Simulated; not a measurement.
# Ni3Ge: a faulty run and its cure

Someone meant to compute Ni3Ge with PBE, plane waves and PAW and wrote this input.

```yaml
crystal:
  lattice:
    - [3.5303341067, 0.0, 0.0]
    - [0.0, 3.5303341067, 0.0]
    - [0.0, 0.0, 3.5303341067]
  atoms:
    - { symbol: Ni, position: [0.5, 0.0, 0.5] }
    - { symbol: Ni, position: [0.0, 0.5, 0.5] }
    - { symbol: Ni, position: [0.5, 0.5, 0.0] }
    - { symbol: Ge, position: [0.0, 0.0, 0.0] }
basis:
  ecutwfc: 90
kpoints:
  mp_grid: { grid: [12, 12, 12] }
hamiltonian:
  xc: pbe
scf:
  occupations: { method: gaussian, width: 0.1 }
  max_iter: 76
output:
  forces: true
  stress: true
  eigenvalues: true
```

Command:

```bash
dft run input.yaml --threads 1 --pin off --max-ram 2560MiB --backend cpu --events-out ev --progress --plain --runs-dir out
```

From the log (HF is the Harris–Foulkes energy, dr2 the density residual in eV):

```text
Warning: basis.ecutwfc = 90 eV is below the records' recommended 420 eV, and the density's cutoff is lower with it unless basis.ecutrho_ratio is high enough to keep the records' density cutoff: compare with a run at a higher cutoff
Pseudopotential: Ni, paw, valence charge 18, recommended cutoff 420 eV (normal)
Pseudopotential: Ge, paw, valence charge 14, recommended cutoff 420 eV (normal)
Crystal: 4 atoms, lattice volume = 43.999 Å³
Basis set: ecut = 90 eV, 81 PW (Γ), exchange–correlation on 24×24×24 points (8 copies of the dense FFT grid, shifted against one another)
Bands: 41, of which v1, the nominal top of the filled ones, is band 34 counted from 1 (33 counted from 0)
Symmetry: 48 space group operations
Space group: Pm-3m (ITA 221), of the structure as read, at distance tolerance 3.5e-5 Å
k-points: 84 of 1728
Initial density: superposition of atomic densities, corrected by the library's trained network
SCF iter   1: HF=-20840.748272 eV  Δρ=2.87e0  dr2=2.06e3
SCF iter   2: HF=-19393.563531 eV  Δρ=5.36e-1  dr2=1.89e2
SCF iter   3: HF=-19315.565037 eV  Δρ=3.14e-1  dr2=3.54e1
SCF iter   4: HF=-19301.535405 eV  Δρ=1.05e-1  dr2=1.01e1
   ...
SCF iter  10: HF=-19297.807775 eV  Δρ=1.98e-4  dr2=1.42e-5
SCF iter  11: HF=-19297.807772 eV  Δρ=1.05e-4  dr2=4.01e-6
SCF iter  12: F=-19297.807771 eV  HF=-19297.807771 eV  Δρ=1.32e-5  dr2=6.70e-8
SCF 1 converged in 12 iterations: F = -19297.807771 eV  dr2 = 6.70e-8
SCF converged after 12 iterations
Free energy (F): -19297.807771 eV
E sigma→0 (E₀):  -19297.801903 eV
Entropy (-TS):   -0.011736 eV (-2.934 meV/atom)
Fermi energy:    30.772063 eV
--- Forces (eV/Å), atoms counted from 1 ---
  atom   1  Ni     0.00000000    -0.00000000    -0.00000000
  atom   2  Ni     0.00000000    -0.00000000     0.00000000
  atom   3  Ni     0.00000000    -0.00000000     0.00000000
  atom   4  Ge    -0.00000000     0.00000000     0.00000000
--- Stress (GPa, compression-positive) ---
    -1773.161044      -0.000000       0.000000
       -0.000000   -1773.161044       0.000000
        0.000000       0.000000   -1773.161044
  P = ⅓ Tr σ = -1773.1610 GPa (-17731.610 kbar)
```

Question: What is the cause?
A. Lattice vectors in bohr read as angstrom
B. Starting moments without spin polarisation
C. No empty bands beside a smearing
D. A cutoff far under the potentials' need
E. An atom left out of the cell, with fixed occupations

Answer: D. The plane waves can't represent the pseudo-wavefunctions. The cure is the recommended cutoff.

The change to the input (which also takes the iteration limit of the reference run):

```diff
 basis:
-  ecutwfc: 90
+  ecutwfc: 420
 scf:
-  max_iter: 76
```

Result of the mended run: a pressure of 8.44 GPa, no gap. The faulty run's energy lay 629 eV per atom higher.

The mended run took 8.7 s on 1 thread of Intel(R) Xeon(R) Platinum 8259CL CPU @ 2.50GHz (Skylake/Cascade Lake), with other jobs on the host, peak memory 0.46 GiB.